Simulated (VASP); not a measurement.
Input of a VASP 6.6.1 run:

Contents of run.py:

```python
from ase.calculators.vasp import Vasp
from ase.dft.bandgap import bandgap
from ase.spacegroup import crystal

atoms = crystal(
    ['Ca', 'F', 'F'],
    basis=[[0.0, 0.855033, 0.201911], [0.5, 0.910365, 0.480081], [0.0, 0.36682, 0.351008]],
    spacegroup=26,
    setting=1,
    cellpar=[3.532502, 4.167439, 5.977778, 90.0, 90.0, 90.0],
    primitive_cell=True,
)
calc = Vasp(
    directory='calc',
    xc='pbe',
    pp='PBE',
    setups='recommended',
    prec='Accurate',
    encut=520,
    ediff=1e-06,
    ismear=0,
    sigma=0.05,
    lreal=False,
    lasph=True,
    nelm=60,
    algo='Normal',
    isif=2,
    lwave=False,
    lcharg=False,
    kpts=[8, 7, 5],
    gamma=True,
)
atoms.calc = calc

print('energy (eV):', atoms.get_potential_energy())
print('free energy (eV):', atoms.get_potential_energy(force_consistent=True))
print('forces (eV/A):')
print(atoms.get_forces())
print('stress (eV/A^3, Voigt):', atoms.get_stress())
print('Fermi level (eV):', calc.get_fermi_level())
gap, top, bottom = bandgap(calc)
print('band gap (eV):', gap, 'from (spin, k, band)', top, 'to', bottom)
```

Potentials or basis: VASP PAW PBE potentials, release 64 (Ca_sv, F).

Run with:

```sh
$ python run.py
```

Question: Estimate the band gap on the k mesh.

Answer: 6.26 eV, indirect (least direct gap 6.63 eV).

Question: Predict the pressure.

Answer: 0.1 GPa.

Question: Predict the largest force.

Answer: 0.029 eV/Å.

Forces on the atoms (eV/Å):
```
Ca   0.000  0.001  0.006
Ca   0.000 -0.001  0.006
F    0.000  0.026 -0.012
F    0.000 -0.026 -0.012
F    0.000  0.005  0.006
F    0.000 -0.005  0.006
```

Caveat: an odd mesh through Γ misses points on the zone boundary, where band edges often lie.

Timing: the PBE single point behind this (6 atoms in its input) took 84 s (wall time) on one MPI rank of AMD EPYC 9R45 (Zen 5). The host was shared with other jobs.
